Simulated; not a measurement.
**BaSi₂: one input, then a changed one**

The cell comes from COD entry 1527353, which wasn't checked; take it as a given geometry. The listed cell was then made from it by scaling, straining or moving an atom.

First run: DFT, PBE, PAW with the program's default frozen-core files, scalar-relativistic.

Command: `dft run input.yaml --threads 1 --pin off --max-ram 3072MiB --backend cpu --events-out ev --progress --plain --runs-dir out` The run took 18 s on 1 thread of Intel(R) Xeon(R) Platinum 8375C CPU @ 2.90GHz (Ice Lake) (shared host), peak memory 0.5 GiB.

```yaml
crystal:
  lattice:
    - [4.1002561073, 0.0, 0.0]
    - [-2.0501280536, 3.5509259509, 0.0]
    - [0.0, 0.0, 5.4001396224]
  atoms:
    - { symbol: Ba, position: [0.0, 0.0, 0.0] }
    - { symbol: Si, position: [0.3333333333, 0.6666666667, 0.432] }
    - { symbol: Si, position: [0.6666666667, 0.3333333333, 0.568] }
kpoints:
  mp_grid: { grid: [9, 9, 6] }
scf:
  occupations: { method: fermi_dirac, width: 0.05 }
hamiltonian:
  xc: pbe
  pseudopotentials: { kind: paw }
output:
  forces: true
  stress: true
  efg: { contact_densities: true }
relax:
  f_tol: 0.005
  max_steps: 80
  cell: {}
```

Result: converged; relaxed volume 25.586 Å³/atom; 28 SCF iterations in all.

Spin–orbit coupling is left out, though it moves levels of the heavy atoms by tenths of an eV or more.

The input is then changed:

```diff
@@ -8,4 +8,5 @@
     - { symbol: Si, position: [0.3333333333, 0.6666666667, 0.432] }
     - { symbol: Si, position: [0.6666666667, 0.3333333333, 0.568] }
+  symmetry: { detect: false }
 kpoints:
   mp_grid: { grid: [9, 9, 6] }
@@ -19,7 +20,13 @@
   stress: true
   efg: { contact_densities: true }
+  write_density: true
+  write_potential: true
+  elf: true
+  volumetric_format: npy
 relax:
   f_tol: 0.005
   max_steps: 80
   cell: {}
+basis:
+  ecutwfc: "250 eV"
```

**Question.** Predict the outcome of the changed run.

**Answer.** It converged; relaxed volume 25.671 Å³/atom; 34 SCF iterations in all.

The results part of its log:

```
basis re-selected at this cell: Δ(F+E_penalty+E_count) = +1.475e-3 eV, ΔP = -0.006 GPa vs the last step (what re-selecting the basis moved, of the pressure what is left beyond the Pulay correction that the steps carried, after the strain that the cell walked since its last selection, with what the two solves' SCF thresholds leave and, on support functions, any second-order correction that the steps lacked; it is no measure of the basis error at this ecutwfc). This SCF's stress stands 9.95e-3 GPa from its target on what of the cell is left free (relax.cell.stress_tol is 5.00e-2 GPa) and its largest allowed force component is 9.71e-4 eV/Å (relax.f_tol is 5.00e-3 eV/Å): within both
WARN: the relaxation ended near the 12 symmetry operations of its rattled start. A stable structure does so, and so can a saddle point along a move or strain that wasn't checked. `relax.random_displacement` or `relax.escape_saddle: true` tries the moves, and a distorted `crystal.lattice` a strain
SCF converged after 5 iterations
Free energy (F): -7222.076293 eV
Harris-Foulkes:  -7222.076293 eV  (|F-HF|=1.82e-12)
Internal energy: -7222.067160 eV  (E = F + TS)
E sigma→0 (E₀):  -7222.071726 eV
Entropy (-TS):   -0.009134 eV (-3.045 meV/atom)
Fermi energy:    8.702429 eV
--- Per-component energies (eV) ---
  E_band       = -22.090844
  E_kinetic    = 248.459346
  E_local      = -293.230655  (includes V_loc(G=0)·N_el)
  E_nonlocal   = 108.928535
  E_hartree    = 92.040802
  E_xc         = -278.824041
  E_vxc        = -229.726012  (∫ρ·V_xc dr)
  E_paw        = -6251.246766  (= ΣΔE_a)
  E_vpaw       = -40.603767  (= ΣTr[D̂ρ^β])
  E_aug_tail   = 0.000114  (compensation charges beyond the density's cutoff)
  E_ewald      = -848.194495
  E_smearing   = -0.009134  (= −TS)
  E_closure    = 0.000000  (closes the sum)
  Σ components = -7222.076293   (vs F -7222.076293, Δ=0.00e0)
--- Forces (eV/Å), atoms counted from 1 ---
  atom   1  Ba     0.00000654    -0.00005995    -0.00003448
  atom   2  Si    -0.00008551     0.00003505    -0.00093705
  atom   3  Si     0.00007890     0.00002520     0.00097087
  max |Σ_I F_I| component: 6.52e-7 eV/Å
--- Stress (GPa, compression-positive) ---
       -0.007891      -0.000164       0.000055
       -0.000164      -0.007991      -0.000056
        0.000055      -0.000056      -0.009944
  P = ⅓ Tr σ = -0.0086 GPa (-0.086 kbar)
--- PAW observables at the nuclei: V_zz in 10²¹ V/m², potentials from the cell's mean, atoms counted from 1 ---
  atom   1  Ba V_zz =    -0.721774   η = 0.0002   by run symmetry: not_imposed
            electrostatic potential = -9623.139649 V   contact ρ = 2065471.066987 e/Å³
  atom   2  Si V_zz =    -2.451811   η = 0.0001   by run symmetry: not_imposed
            electrostatic potential = -1361.189929 V   contact ρ = 12813.322298 e/Å³
  atom   3  Si V_zz =    -2.451836   η = 0.0001   by run symmetry: not_imposed
            electrostatic potential = -1361.189929 V   contact ρ = 12813.322268 e/Å³
--- Band table (eV; the first three rows and the last of 244) ---
  k-point 0: bands = ["-19.1343", "-4.6267", "-4.0031", "-4.0031", "-2.1979", "5.6902", "6.9348", "6.9349", "7.5543", "8.9129", "10.6921", "10.6922", "12.0593"]
  k-point 1: bands = ["-19.1353", "-4.7508", "-4.0026", "-4.0026", "-1.9565", "5.1535", "6.9787", "6.9788", "8.0673", "8.9786", "10.3007", "10.3007", "11.7375"]
  k-point 2: bands = ["-19.1299", "-4.9553", "-3.9979", "-3.9979", "-1.4853", "4.3617", "7.0817", "7.0818", "8.7702", "9.3194", "9.7979", "9.7979", "11.2169"]
  k-point 243: bands = ["-19.0507", "-4.8528", "-4.4517", "-4.2577", "-0.4329", "2.0953", "5.1848", "6.0768", "7.6160", "9.3785", "10.6766", "11.3441", "12.0374"]
--- Relaxed structure (5 steps of the walk, 5 accepted, 2 SCFs on fresh bases) ---
  F+E_penalty+E_count = -7222.07629314 eV   max|allowed force component| = 9.711e-4 eV/Å   (the final SCF, on the basis selected at the relaxed cell)
  cell:  # Å, volume = 77.0117 Å³
    - [4.073777937173388, 5.6321465406674125e-6, 1.9753012130847406e-6]
    - [-2.036884090955035, 3.5279949805246003, 4.947728490134896e-7]
    - [2.601520994740448e-6, 2.2544242685103775e-6, 5.35834798908142]
  atoms:
    - { symbol: Ba, position: [0.00022129373793620898, 0.0006962492273493839, 0.0003598712631951087] }
    - { symbol: Si, position: [0.3335532213807646, 0.6673565428181882, 0.43471401024850836] }
    - { symbol: Si, position: [0.6668842076692187, 0.3340232338660344, 0.5660022797630894] }
```
